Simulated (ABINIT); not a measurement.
TlCl in ABINIT: convergence with pawecutdg

Input of the first run (pawecutdg 25.8); the others differ in this setting and in those tied to it:

File run.abi:

```
pp_dirpath "./"
pseudos "Tl.GGA_PBE-JTH_sp.xml, Cl.GGA_PBE-JTH.xml"

acell 3*1.0 Angstrom
rprim
     3.8340000000     0.0000000000     0.0000000000
     0.0000000000     3.8340000000     0.0000000000
     0.0000000000     0.0000000000     3.8340000000
ntypat 2
znucl 81 17
natom 2
typat 1 2
xred
     0.0000000000     0.0000000000     0.0000000000
     0.5000000000     0.5000000000     0.5000000000

ecut 680.284656 eV
pawecutdg 25.8
pawxcdev 0

kptopt 1
ngkpt 7 7 7
nshiftk 1
shiftk 0.0 0.0 0.0

ixc 11

nband 9
occopt 4
tsmear 0.05 eV

nstep 100
tolvrs 1.0e-9

iomode 3
prtwf 0
prtden 0
prteig 0
prtebands 0
```

Potentials or basis: JTH PAW PBE v2.0 sp.

Run with:

```bash
$ abinit run.abi > log 2>&1
```

Hardware: 1 thread of Arm Neoverse V1 (shared host).

**Question.** The values tried are 25.8, 30, 37.5, 45, 55, 67.5, 82.5, loosest first. From which on does the energy stay within 1 meV/atom of the tightest run that finished?

**Answer.** From 37.5 on.

```tsv
pawecutdg	energy less the tightest run (meV/atom)	pressure (GPa)	SCF cycles	CPU time (s)	peak memory (GiB)
25.8	-0.49	1.30	10	12	0.1
30	1.06	1.27	10	12	0.1
37.5	0.81	1.46	10	12	0.1
45	1.00	1.11	10	12	0.1
55	-0.26	1.18	10	12	0.11
67.5	0.18	1.17	10	13	0.12
82.5	0.00	1.19	10	13	0.14
```

Against the tightest run, the pressure stays within 0.1 GPa from 45 on. The tightest run that finished is the yardstick and may itself not be fully converged.

Caveat, for the tightest run too: this set keeps more shells in the core, which shifts pressures and gaps.
